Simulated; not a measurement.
**Choice of functional: InTe**

```yaml
crystal:
  lattice:
    - [0.00000, 3.11983, 3.11983]
    - [3.11983, 0.00000, 3.11983]
    - [3.11983, 3.11983, 0.00000]
  atoms:
    - { symbol: In, position: [0.00000, 0.00000, 0.00000] }
    - { symbol: Te, position: [0.50000, 0.50000, 0.50000] }
```

Atoms are numbered in the order listed.

The cell is the one relaxed in the Materials Project (mp-2597), not relaxed further here; entries there can be hypothetical.

Spin–orbit coupling is left out, though it moves levels of the heavy atoms by tenths of an eV or more.

One fixed cell is solved with several functionals by PAW with the default files, scalar-relativistically. A positive pressure means that the functional wants a larger cell.

The PAW files were made with PBE; their cores are remade for each functional.

Settings: a Γ-centred 9×9×9 k mesh, Fermi–Dirac smearing of 0.08 eV, cutoff 500 eV, no spin polarisation; the PAW files were made with PBE, and the program remakes their frozen cores for this functional.

Cutoffs: r²SCAN 500 eV, LDA 420 eV, PBEsol 420 eV, PBE 420 eV.

**Question.** One of the runs gave P (GPa) = -0.05, lowest level at Γ above −25 eV, from the valence-band top or, without a gap, the Fermi level (eV) = -15.44. Which setting was it?
A. r²SCAN
B. LDA
C. PBE
D. PBEsol

**Answer.** A. The full set:
```json
{"setting": "r²SCAN", "P (GPa)": "-0.05", "lowest level at Γ above −25 eV, from the valence-band top or, without a gap, the Fermi level (eV)": "-15.44"}
{"setting": "LDA", "P (GPa)": "-2.92", "lowest level at Γ above −25 eV, from the valence-band top or, without a gap, the Fermi level (eV)": "-14.58"}
{"setting": "PBEsol", "P (GPa)": "-1.58", "lowest level at Γ above −25 eV, from the valence-band top or, without a gap, the Fermi level (eV)": "-14.63"}
{"setting": "PBE", "P (GPa)": "1.11", "lowest level at Γ above −25 eV, from the valence-band top or, without a gap, the Fermi level (eV)": "-14.73"}
```

Time and hardware: 4 timed runs behind this (inputs of 2 atoms) took 4.4 to 25 s of wall time each, on one thread (processor not recorded). The program was a development build.
